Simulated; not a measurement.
Input and command of a calculation (plane waves; scalar-relativistic PAW potentials unless the input names others):

```yaml
crystal:
  lattice:
    - [3.1018271829, 1.790840759, 2.6012854882]
    - [-3.1018271829, 1.790840759, 2.6012854882]
    - [0.0, -3.5816815181, 2.6012854882]
  atoms:
    - { symbol: K, position: [0.5075940007, 0.5075940007, 0.5075940007] }
    - { symbol: I, position: [0.0072872554, 0.0072872554, 0.0072872554] }
    - { symbol: O, position: [0.5983943019, 0.044977221, 0.044977221] }
    - { symbol: O, position: [0.044977221, 0.044977221, 0.5983943019] }
    - { symbol: O, position: [0.044977221, 0.5983943019, 0.044977221] }
basis:
  ecutwfc: 500
kpoints:
  mp_grid: { grid: [6, 6, 6] }
hamiltonian:
  xc: r2scan
scf:
  occupations: { method: gaussian, width: 0.02 }
  max_iter: 60
output:
  forces: true
  eigenvalues: true
  stress: true
total_charge: -4
```

```bash
dft run input.yaml --threads 1 --pin off --max-ram 2560MiB --backend cpu --events-out ev --progress --plain --runs-dir out
```

Abridged log:
```
Pseudopotentials: kind: paw
Pseudopotential: K, paw, valence charge 9, recommended cutoff 500 eV (meta_gga)
Pseudopotential: I, paw, valence charge 17, recommended cutoff 500 eV (meta_gga)
Pseudopotential: O, paw, valence charge 6, recommended cutoff 500 eV (meta_gga)
Functional definition: r2SCAN
Crystal: 5 atoms, lattice volume = 86.699 Å³
Basis set: ecut = 500 eV, 2175 PW (Γ), exchange–correlation on 144×144×144 points (64 copies of the dense FFT grid, shifted against one another)
Bands: 29, of which v1, the nominal top of the filled ones, is band 24 counted from 1 (23 counted from 0)
Symmetry: 6 space group operations
Space group: R3m (ITA 160), of the structure as read, at distance tolerance 4.4e-5 Å
k-points: 32 of 216 (time reversal used)
Initial density: superposition of atomic densities (neutral atoms scaled as one to the charged cell's electrons: chi_scale 0, normalization atom), corrected by the library's trained network
Initial wavefunctions: pseudopotential atomic-orbital guess
Functional: x = r2scan, c = r2scan; τ floored in thin density (d = 2e-4 eV/Å³)
SCF iter   1: F=—  HF=-10748.077968 eV  |F-HF|=—  |Δ(HF+E_count)|=         —  Δρ=2.23e-1  dr2=5.90e1  dr2_τ=2.32e-1  ethr=1.77e-3  ⟨swp⟩=7.7  Hψ=4951  notcnv=0
SCF iter   2: F=—  HF=-10734.152723 eV  |F-HF|=—  |Δ(HF+E_count)|=    1.39e1  Δρ=1.14e-1  dr2=1.11e1  dr2_τ=9.88e0  ethr=1.77e-3  ⟨swp⟩=7.2  Hψ=4184  notcnv=0  defer=20
SCF iter   3: F=—  HF=-10730.973607 eV  |F-HF|=—  |Δ(HF+E_count)|=    3.18e0  Δρ=3.43e-2  dr2=2.04e0  dr2_τ=7.51e-2  ethr=1.77e-3  ⟨swp⟩=5.5  Hψ=3324  notcnv=0  defer=21
SCF iter   4: F=—  HF=-10730.696319 eV  |F-HF|=—  |Δ(HF+E_count)|=   2.77e-1  Δρ=1.92e-2  dr2=7.16e-1  dr2_τ=1.14e-2  ethr=1.77e-3  ⟨swp⟩=4.1  Hψ=2166  notcnv=0  defer=25
SCF iter   5: F=—  HF=-10730.676781 eV  |F-HF|=—  |Δ(HF+E_count)|=   1.95e-2  Δρ=7.48e-3  dr2=9.29e-2  dr2_τ=2.42e-3  ethr=1.49e-3  ⟨swp⟩=4.3  Hψ=1606  notcnv=0  defer=25
SCF iter   6: F=—  HF=-10730.703302 eV  |F-HF|=—  |Δ(HF+E_count)|=   2.65e-2  Δρ=3.44e-3  dr2=2.10e-2  dr2_τ=3.68e-4  ethr=1.94e-4  ⟨swp⟩=4.9  Hψ=2023  notcnv=0  defer=22
SCF iter   7: F=—  HF=-10730.707747 eV  |F-HF|=—  |Δ(HF+E_count)|=   4.44e-3  Δρ=1.29e-3  dr2=3.91e-3  dr2_τ=7.09e-5  ethr=4.38e-5  ⟨swp⟩=4.4  Hψ=1781  notcnv=0  defer=22
SCF iter   8: F=—  HF=-10730.707454 eV  |F-HF|=—  |Δ(HF+E_count)|=   2.92e-4  Δρ=4.43e-4  dr2=3.89e-4  dr2_τ=4.26e-6  ethr=8.15e-6  ⟨swp⟩=4.5  Hψ=1600  notcnv=0  defer=21
SCF iter   9: F=—  HF=-10730.707511 eV  |F-HF|=—  |Δ(HF+E_count)|=   5.67e-5  Δρ=2.08e-4  dr2=3.37e-5  dr2_τ=3.25e-6  ethr=8.11e-7  ⟨swp⟩=2.1  Hψ=1418  notcnv=0  defer=21
SCF iter  10: F=—  HF=-10730.707508 eV  |F-HF|=—  |Δ(HF+E_count)|=   3.59e-6  Δρ=5.65e-5  dr2=3.18e-6  dr2_τ=2.05e-7  ethr=7.02e-8  ⟨swp⟩=2.1  Hψ=1552  notcnv=0  defer=21
SCF iter  11: F=-10730.707508 eV  HF=-10730.707508 eV  |F-HF|=6.53e-8  |Δ(HF+E_count)|=   5.88e-7  Δρ=8.77e-6  dr2=5.20e-8  dr2_τ=4.06e-9  ethr=2.08e-10  ⟨swp⟩=11.5  Hψ=5965  notcnv=0
SCF 1 converged in 11 iterations: F = -10730.707508 eV  dr2 = 5.20e-8
SCF converged after 11 iterations
Free energy (F): -10730.707508 eV
Harris-Foulkes:  -10730.707508 eV  (|F-HF|=6.53e-8)
Internal energy: -10730.706701 eV  (E = F + TS)
E sigma→0 (E₀):  -10730.707104 eV
Entropy (-TS):   -0.000808 eV (-0.162 meV/atom)
Fermi energy:    11.584015 eV
--- Forces (eV/Å), atoms counted from 1 ---
  atom   1  K      0.00000000     0.00000000    -0.50859466
  atom   2  I      0.00000000     0.00000000    11.44017546
  atom   3  O     -4.78318825    -2.76157503    -3.64387031
  atom   4  O      0.00000000     5.52315005    -3.64387031
  atom   5  O      4.78318825    -2.76157503    -3.64387031
--- Stress (GPa, compression-positive) ---
       27.567029       0.000000       0.000000
        0.000000      27.567029       0.000000
        0.000000       0.000000      26.227366
  P = ⅓ Tr σ = 27.1205 GPa (271.205 kbar)
```

Task: What is wrong with this input?

Result: The fault is a net charge on a solid that should be neutral, 4 electrons a cell too many, offset by a uniform background, so that energy and pressure hang on that convention (total_charge: not typed → -4, the first being the value of the sound run). Setting it back cures it. The run converged all the same, with a total energy on another zero, pressure 27.12 GPa (with the neutralising background of the charged cell), largest force 11.440 eV/Å, no gap on the mesh, so convergence alone doesn't show that an input is right. A reference run on usual settings, whose relaxation ended at this geometry, converged, and the end of its own relaxation has pressure 0.87 GPa, largest force 0.008 eV/Å, gap on the mesh 2.82 eV (its cell was held, or driven to that pressure on purpose).

Time: 28 s on 1 thread of Arm Neoverse V2, on a shared host, peak memory 0.53 GiB.